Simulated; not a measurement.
Crystal: MnSe.

```
Se Mn
1.0
     0.00000    2.91000    2.91000
     2.91000    0.00000    2.91000
     2.91000    2.91000    0.00000
Se Mn
1 1
Direct
  0.75000 0.75000 0.75000
  0.00000 0.00000 0.00000
```

Base run:

```yaml
Program: an electronic-structure code
Functional: LDA
Potentials_or_basis: built-in PAW
Cutoff: 420 eV
Density_cutoff: 1680 eV
k_mesh: 8 × 8 × 8
Occupations: fermi-dirac, width 0.05 eV
Spin: collinear spin, ferromagnetic start
Starting_moments: "[0.0, 4.0] μB"
Hubbard_terms: Mn d U = 4 eV
```

Its results: band gap on the k mesh 0.69 eV, direct; pressure 1.5 GPa; net moment 5.00 μB per cell; site moments Se +0.05; Mn +4.39 μB.

Q: The run is repeated on the same cell with these changes: hubbard terms from Mn d U = 4 eV to none; hubbard projectors from ortho-atomic (the default) to none. What comes out?

A: Band gap on the k mesh none (metal or under the smearing width); pressure -3.2 GPa; net moment 4.79 μB per cell; site moments Se +0.09; Mn +4.11 μB.

The U term pushes filled and empty states of the shell apart.

Caveats: a cell with one magnetic atom can't hold antiferromagnetic order, which such compounds often take; the PAW data sets come from PBE, with cores solved anew for the run's functional, which leaves a small shift of forces and pressure; the density of states is complete only up to the lowest level of the last band computed; the magnetic or orbital state may not be the lowest (some runs); semilocal functionals often make such compounds metallic where correlation or magnetic order opens a gap, which also shifts bond lengths (some runs).

A k mesh can miss the band edges.

Not every run made on this cell is shown here.

Cost: of two timed runs behind this (inputs of 2 atoms), the shorter took 8 s of wall time and the longer 8.3 s, on 2 threads of Arm Neoverse V2. Launch command: `dft run input.yaml --threads 2 --pin off --max-ram 5632MiB --backend cpu --events-out ev --progress --plain --runs-dir out`. The hosts were shared, so the times are rough. The program was a development build.
